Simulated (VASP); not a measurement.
## Ca3Hg under changes of volume

One of the cells (33.830 Å³/atom); the others are scaled copies at fixed shape and fractional positions:

```xyz
4
Lattice="5.1340 0.0000 0.0000 0.0000 5.1340 0.0000 0.0000 0.0000 5.1340" Properties=species:S:1:pos:R:3 pbc="T T T"
Hg    2.5670    2.5670    2.5670
Ca    0.0000    2.5670    0.0000
Ca    0.0000    0.0000    2.5670
Ca    2.5670    0.0000    0.0000
```

The cell comes from a database or a generator and needn't be the stable form of this composition.

```yaml
Program: VASP 6.6.1
Functional: PBE
Potentials_or_basis: VASP PAW PBE potentials, release 64 (Hg, Ca_sv)
Cutoff: 520 eV
k_mesh: 5 × 5 × 5
Occupations: fermi-dirac, width 0.05 eV
Spin: no spin polarisation
```

| volume (Å³/atom) | energy over the lowest point (meV/atom) | pressure (GPa) |
| --- | --- | --- |
| 31.176 | ? | ? |
| 31.840 | 2.58 | 0.9 |
| 32.503 | 0.00 | 0.4 |
| 33.830 | 0.50 | -0.5 |
| 34.493 | 3.23 | -0.9 |
| 35.156 | 7.38 | -1.2 |

**Question.** What does the run at 31.176 Å³/atom give?

**Answer.** Energy over the lowest point 7.34 meV/atom; pressure 1.4 GPa.

Worked out: A Birch-Murnaghan fit of order 3 (a polynomial in V^(-2/3)) to the other rows has its minimum at 33.06 Å³/atom with B0 = V·E''(V) = 22 GPa and B' = 4.2. It gives 7.34 meV/atom at 31.176 Å³/atom, against the run's 7.34, and -dE/dV = 1.4 GPa, against 1.4.

Energies are extrapolated to zero smearing.

Run times: 6 timed runs behind this (PBE equation of state; inputs of 4 atoms) took 46 to 56 s of wall time each (median 53 s), on one MPI rank of AMD EPYC 7R43 (Zen 3). Launch command: `mpirun -np 1 vasp_std > vasp.out`. The hosts were shared with other jobs.
